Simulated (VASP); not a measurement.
NbTe2:

```
CELL_PARAMETERS angstrom
3.72046 0.00000 0.00000
-1.86023 3.22202 0.00000
0.00000 0.00000 7.14827
ATOMIC_POSITIONS crystal
Te 0.33333 0.66667 0.25437
Te 0.66667 0.33333 0.74563
Nb 0.00000 0.00000 0.00000
```

Measurements of this composition are mostly on another form, of space group No. 12.

```yaml
Program: VASP 6.6.1
Task: single point
Functional: LDA
Potentials_or_basis: VASP PAW LDA potentials, release 64 (Te, Nb_pv)
Cutoff: 900 eV
k_mesh: 12 × 12 × 6
Occupations: gaussian, width 0.02 eV
Spin: no spin polarisation
```

On this cell: pressure -4.6 GPa; largest force 0.252 eV/Å; band gap on the k mesh none (metal or under the smearing width).

The same run follows on a disturbed copy (grid = ENCUT=900 k=12x12x6 ISMEAR=0 SIGMA=0.02 PREC=Accurate EDIFF=1e-08 LREAL=False ADDGRID=False LASPH=True; atoms moved at random, drawn with an rms of 0.1 Å):

```
Te Nb
1.0
     3.72046    0.00000    0.00000
    -1.86023    3.22202    0.00000
     0.00000    0.00000    7.14827
Te Nb
2 1
Cartesian
  -0.0145 2.1616 1.7540
  1.8616 1.1710 5.2530
  0.0532 -0.0872 0.0190
```

Question: What changes?

Answer: The energy (extrapolated to zero smearing) moves by +46.9 meV/atom; pressure -3.9 GPa; largest force 1.578 eV/Å; band gap on the k mesh none (metal or under the smearing width).

Forces in eV/Å, atoms in the order of the input:
```
Te   0.337 -0.316  0.491
Te   0.063 -0.505  0.796
Nb  -0.400  0.822 -1.287
```

Stress tensor (GPa, compression positive):
```
-4.02 -0.36  0.83
-0.36 -4.39  0.74
 0.83  0.74 -3.38
```

Timing: of two timed runs behind this (LDA single point; inputs of 3 atoms), the shorter took 2.2 min of wall time and the longer 7.2 min, on one MPI rank of Intel Xeon 6975P-C (Granite Rapids). Launch command: `mpirun -np 1 vasp_std > vasp.out`. The hosts were shared with other jobs, which can slow a run.
